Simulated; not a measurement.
# CmSi2: searching below the plain SCF, part 2 of 2

Plain starts of CmSi2 have been run. Do the further runs listed below go lower? The cell (6 atoms) is CmSi2 in its deposited structure (space group I4_1/amd). Source: COD entry 1536282, which need not be the ambient phase.

DFT PBE, PAW, plane waves, scalar-relativistic. Earlier steps stand in the parts before.

### Step 7. Whole orbital fillings typed, random choice 3 of orbitals (Cm1 7 up 0 down, Cm2 7 up 1 down), symmetry off, plain SCF

input.yaml

```yaml
crystal:
  lattice:
    - [-1.9815, 1.9815, 6.86]
    - [1.9815, -1.9815, 6.86]
    - [1.9815, 1.9815, -6.86]
  atoms:
    - { symbol: Cm, position: [0.0, 0.0, 0.0], spin: 2.8 }
    - { symbol: Cm, position: [0.75, 0.25, 0.5], spin: 2.8 }
    - { symbol: Si, position: [0.417, 0.417, 0.0] }
    - { symbol: Si, position: [0.167, 0.667, 0.5] }
    - { symbol: Si, position: [0.333, 0.833, 0.5] }
    - { symbol: Si, position: [0.583, 0.583, 0.0] }
  symmetry: { detect: false, time_reversal: true }
magnetization:
  spin_polarized: true
hamiltonian:
  xc: pbe
  pseudopotentials: { kind: paw }
basis:
  ecutwfc: 420
kpoints:
  mp_grid: { grid: [5, 5, 7] }
scf:
  occupations: { method: fermi_dirac, width: 0.1 }
  lower_state_search: "off"
  initial_density:
    shell_occupations:
      - { site: 0, l: f, spin: up, matrix: [[0.999999, 0.0, 0.0, 0.0, 0.0, 0.0, 0.0], [0.0, 0.999999, 0.0, 0.0, 0.0, 0.0, 0.0], [0.0, 0.0, 0.999999, 0.0, 0.0, 0.0, 0.0], [0.0, 0.0, 0.0, 0.999999, 0.0, 0.0, 0.0], [0.0, 0.0, 0.0, 0.0, 0.999999, 0.0, 0.0], [0.0, 0.0, 0.0, 0.0, 0.0, 0.999999, 0.0], [0.0, 0.0, 0.0, 0.0, 0.0, 0.0, 0.999999]] }
      - { site: 0, l: f, spin: down, matrix: [[1.0e-06, 0.0, 0.0, 0.0, 0.0, 0.0, 0.0], [0.0, 1.0e-06, 0.0, 0.0, 0.0, 0.0, 0.0], [0.0, 0.0, 1.0e-06, 0.0, 0.0, 0.0, 0.0], [0.0, 0.0, 0.0, 1.0e-06, 0.0, 0.0, 0.0], [0.0, 0.0, 0.0, 0.0, 1.0e-06, 0.0, 0.0], [0.0, 0.0, 0.0, 0.0, 0.0, 1.0e-06, 0.0], [0.0, 0.0, 0.0, 0.0, 0.0, 0.0, 1.0e-06]] }
      - { site: 1, l: f, spin: up, matrix: [[0.999999, 0.0, 0.0, 0.0, 0.0, 0.0, 0.0], [0.0, 0.999999, 0.0, 0.0, 0.0, 0.0, 0.0], [0.0, 0.0, 0.999999, 0.0, 0.0, 0.0, 0.0], [0.0, 0.0, 0.0, 0.999999, 0.0, 0.0, 0.0], [0.0, 0.0, 0.0, 0.0, 0.999999, 0.0, 0.0], [0.0, 0.0, 0.0, 0.0, 0.0, 0.999999, 0.0], [0.0, 0.0, 0.0, 0.0, 0.0, 0.0, 0.999999]] }
      - { site: 1, l: f, spin: down, matrix: [[1.0e-06, 0.0, 0.0, 0.0, 0.0, 0.0, 0.0], [0.0, 0.999999, 0.0, 0.0, 0.0, 0.0, 0.0], [0.0, 0.0, 1.0e-06, 0.0, 0.0, 0.0, 0.0], [0.0, 0.0, 0.0, 1.0e-06, 0.0, 0.0, 0.0], [0.0, 0.0, 0.0, 0.0, 1.0e-06, 0.0, 0.0], [0.0, 0.0, 0.0, 0.0, 0.0, 1.0e-06, 0.0], [0.0, 0.0, 0.0, 0.0, 0.0, 0.0, 1.0e-06]] }
  max_iter: 200
output:
  forces: true
  stress: true
```

On the command line:

```
> dft run input.yaml --threads 2 --pin off --max-ram 5120MiB --backend cpu --events-out ev --progress --plain --runs-dir out
```

The log of the run, cut to the lines that bear on the results:

```text
[... 1 line as in an earlier run ...]
band count auto-derived: 38, from the close of a first SCF at 35 (N_el = 52.0; filled up to band 26; 35 by the electrons, moments and atoms)
[... 11 lines as in an earlier run ...]
Bands: 35, of which v1, the nominal top of the filled ones, is band 26 counted from 1 (25 counted from 0)
[... 8 lines as in an earlier run ...]
Starting moments: Σ|m| = 5.6 μB on 2 of 6 sites
[... 2 lines as in an earlier run ...]
SCF iter   1: F=—  HF=-34931.687327 eV  |F-HF|=—  |Δ(HF+E_count)|=         —  Δρ=1.58e-1 (↑1.07e-1 ↓1.58e-1)  dr2=8.05e0  dr2_m=1.52e1  M=8.704 μB ∫|m|=9.006 μB  β_m=1.00  ethr=3.10e-3  ⟨swp⟩=6.1  Hψ=26672  notcnv=0
[...]
[... 1 line as in an earlier run ...]
[...]
[... 1 line as in an earlier run ...]
[...]
SCF iter   3: F=-34934.848673 eV  HF=-34934.848673 eV  |F-HF|=1.54e-9  |Δ(HF+E_count)|=  1.60e-10  Δρ=8.11e-7 (↑5.21e-7 ↓8.11e-7)  dr2=3.11e-9  dr2_m=1.34e-10  M=12.531 μB ∫|m|=13.554 μB  ethr=1.33e-11  ⟨swp⟩=2.0  Hψ=15522  notcnv=0
[...]
SCF converged after 18 iterations (15 of them on 35 bands)
Magnetization: 12.5309 μB (32.2654 up, 19.7346 down)
Absolute magnetization: 13.5538 μB (∫|ρ↑−ρ↓|, with the PAW one-centre terms)
Spin contamination: 0.5407 ħ² per cell (⟨S²⟩ above its minimum at these occupations)
Per-site moments (μB) at R_I (Å): [(6.363240821332709, 1.2477329863938738), (6.363242149080915, 1.2477329863938738), (-0.0689223314489804, 0.9394770000000001), (-0.06892257767459013, 0.9394770000000002), (-0.0689224648150277, 0.9394770000000002), (-0.06892268741699478, 0.9394770000000001)]
Free energy (F): -34934.848673 eV
[...]
E sigma→0 (E₀):  -34934.785402 eV
Entropy (-TS):   -0.126541 eV (-21.090 meV/atom)
Fermi energy:    14.491890 eV
[... 33 lines left out: energy terms, forces, stress, bands ...]
```

Caution: an open 5f shell can settle in several states, and this one may not be the lowest; without spin-orbit coupling the 5f moments are spin alone, and levels and order of states can change in kind.

It took 1.9 min on 2 threads of Arm Neoverse V1, shared host; peak memory 0.73 GiB.

This is the state of step 1 again (ferromagnetic), after 18 iterations.

### Step 8. The moments typed in its input, symmetry off, default search

input.yaml

```yaml
crystal:
  lattice:
    - [-1.9815, 1.9815, 6.86]
    - [1.9815, -1.9815, 6.86]
    - [1.9815, 1.9815, -6.86]
  atoms:
    - { symbol: Cm, position: [0.0, 0.0, 0.0], spin: 2.8 }
    - { symbol: Cm, position: [0.75, 0.25, 0.5], spin: 2.8 }
    - { symbol: Si, position: [0.417, 0.417, 0.0] }
    - { symbol: Si, position: [0.167, 0.667, 0.5] }
    - { symbol: Si, position: [0.333, 0.833, 0.5] }
    - { symbol: Si, position: [0.583, 0.583, 0.0] }
  symmetry: { detect: false, time_reversal: true }
magnetization:
  spin_polarized: true
hamiltonian:
  xc: pbe
  pseudopotentials: { kind: paw }
basis:
  ecutwfc: 420
kpoints:
  mp_grid: { grid: [5, 5, 7] }
scf:
  occupations: { method: fermi_dirac, width: 0.1 }
output:
  forces: true
  stress: true
  write_density: true
  write_potential: true
  elf: true
  volumetric_format: npy
```

On the command line:

```
> dft run input.yaml --threads 2 --pin off --max-ram 5120MiB --backend cpu --events-out ev --progress --plain --runs-dir out
```

The log of the run, cut to the lines that bear on the results:

```text
Warning: where an SCF of this run starts from atoms to list the orders of its open shells, Cm (sites 0, 1, from 0) starts with 6.90 μB on its 5f shell, in the place of the 2.80 μB that the deck gives it: an open f shell starts with all that it can hold by Hund's first rule. To start from [...]
[... 1 line as in an earlier run ...]
band count auto-derived: 38 (N_el = 52.0; filled up to band 26; 35 by the electrons, moments and atoms)
[... 20 lines as in an earlier run ...]
Starting moments: Σ|m| = 5.6 μB on 2 of 6 sites
[... 2 lines as in an earlier run ...]
[...]
SCF iter   1: F=—  HF=-34935.256699 eV  |F-HF|=—  |Δ(HF+E_count)|=         —  Δρ=3.23e-2 (↑3.23e-2 ↓1.34e-2)  dr2=1.51e0  dr2_m=2.47e-1  M=12.764 μB ∫|m|=13.459 μB  β_m=0.30  ethr=2.86e-3  ⟨swp⟩=1.1  Hψ=38421  notcnv=0
[...]
[... 1 line as in an earlier run ...]
[...]
SCF iter  19: F=-34934.848673 eV  HF=-34934.848673 eV  |F-HF|=3.12e-9  |Δ(HF+E_count)|=   1.45e-8  Δρ=1.24e-6 (↑9.20e-7 ↓1.24e-6)  dr2=4.63e-9  dr2_m=1.28e-10  M=12.531 μB ∫|m|=13.554 μB  ethr=3.61e-11  ⟨swp⟩=5.0  Hψ=35555  notcnv=0
[...]
this state was not tested for a lower state beside it, because too few of the mixer's solves of this state at the end of the SCF gave a reading for the test (the SCF was short, the solves that were read can be of a state that the SCF has left, the mixer's history had been emptied shortly [...]
SCF converged after 19 iterations
Magnetization: 12.5309 μB (32.2654 up, 19.7346 down)
Absolute magnetization: 13.5537 μB (∫|ρ↑−ρ↓|, with the PAW one-centre terms)
Spin contamination: 0.5407 ħ² per cell (⟨S²⟩ above its minimum at these occupations)
Per-site moments (μB) at R_I (Å): [(6.363242806065956, 1.2477329863938738), (6.3632434118939685, 1.2477329863938738), (-0.06892283383652491, 0.9394770000000001), (-0.06892283743049885, 0.9394770000000002), (-0.06892283955859281, 0.9394770000000002), (-0.06892283686820241, 0.9394770000000001)]
Free energy (F): -34934.848673 eV
[...]
E sigma→0 (E₀):  -34934.785403 eV
Entropy (-TS):   -0.126540 eV (-21.090 meV/atom)
Fermi energy:    14.491900 eV
[... 33 lines left out: energy terms, forces, stress, bands ...]
```

Caution: an open 5f shell can settle in several states, and this one may not be the lowest; without spin-orbit coupling the 5f moments are spin alone, and levels and order of states can change in kind.

It took 2.5 min on 2 threads of Arm Neoverse V1, shared host; peak memory 0.96 GiB.

The run ends in the same state as step 1 (ferromagnetic); it took 19 iterations.

### Step 9. All ends together

```tsv
step	iterations	state	moments of Cm1 Cm2 (μB)	total (μB)	gap (eV)	pressure (GPa)	above lowest (meV/atom)
1	15	1	6.36 6.36	12.53	none	6.8	0.0
2	10	1	6.36 6.36	12.53	none	6.8	0.0
3	10	2	6.47 -6.47	0.00	none	7.7	6.8
4	15	1	6.36 6.36	12.53	none	6.8	0.0
5	10	1	6.36 6.36	12.53	none	6.8	0.0
6	15	1	6.36 6.36	12.53	none	6.8	0.0
7	18	1	6.36 6.36	12.53	none	6.8	0.0
8	19	1	6.36 6.36	12.53	none	6.8	0.0
```

States are numbered from the lowest. Starts by step: 2 parallel moments, default search for lower states; 3 opposed moments +-, default search for lower states; 4 whole orbital fillings typed, symmetry off, plain SCF; 5 the moments typed in its input, standard search for lower states; 6 whole orbital fillings typed, symmetry off, plain SCF; 7 whole orbital fillings typed, symmetry off, plain SCF; 8 the moments typed in its input, symmetry off, default search. Step 1 is the best of the earlier plain starts.

The 7 runs of this session took 8.7 min in all, from 23 s to 2.5 min each.

Decimal logarithm of the largest residual (eV) by iteration, counted through all cycles of a run:

```tsv
iteration	step 2	step 3	step 4	step 5	step 6	step 7	step 8
1	0.2	0.2	1.0	0.2	1.0	1.2	0.2
2	-0.2	-0.1	-0.5	-0.2	-0.2	0.8	-0.2
3	-1.5	-1.5	-0.8	-1.5	-0.5	0.8	-1.4
4	-2.0	-2.1	-2.4	-2.0	-1.0	0.0	-2.0
5	-2.8	-2.9	-2.2	-2.8	-1.7	-1.3	-2.8
6	-3.8	-3.9	-2.9	-3.8	-2.3	-1.7	-4.0
8	-6.6	-5.9	-4.0	-6.6	-2.7	-0.3	2.2
9	-7.9	-7.2	-4.3	-7.9	-3.5	-2.4	0.0
11	-	-	-4.4	-	-4.0	-3.5	-2.1
12	-	-	-4.9	-	-5.3	-4.4	-3.0
14	-	-	-7.0	-	-5.9	-6.2	-4.1
16	-	-	-	-	-	-8.1	-6.5
17	-	-	-	-	-	-8.2	-7.0
19	-	-	-	-	-	-	-8.3
```

### Step 10. Summary of results

The summary covers parts 1 to 2.

```
         quantity                                                      value
  distinct states  2 from 8 converged runs, the best start of step 1 counted
     lowest state                                              ferromagnetic
      its moments                                      Cm1 6.36, Cm2 6.36 μB
     total moment                                          12.53 μB per cell
gap on the k-mesh                                                       none
         pressure                                                    6.8 GPa
    largest force                                                 0.074 eV/Å
       next state                     antiferromagnetic, 6.8 meV/atom higher
```

**Reading.** Nothing lower turns up: the best plain start stands. The 8 converged runs end in 2 distinct states. The best antiferromagnetic state lies 6.8 meV/atom above the best ferromagnetic one. A lower state than any found can't be excluded. Spin–orbit coupling is left out, and with it any orbital moment of an open f shell. The mesh has less symmetry than the lattice, which lowers the symmetry of the run.
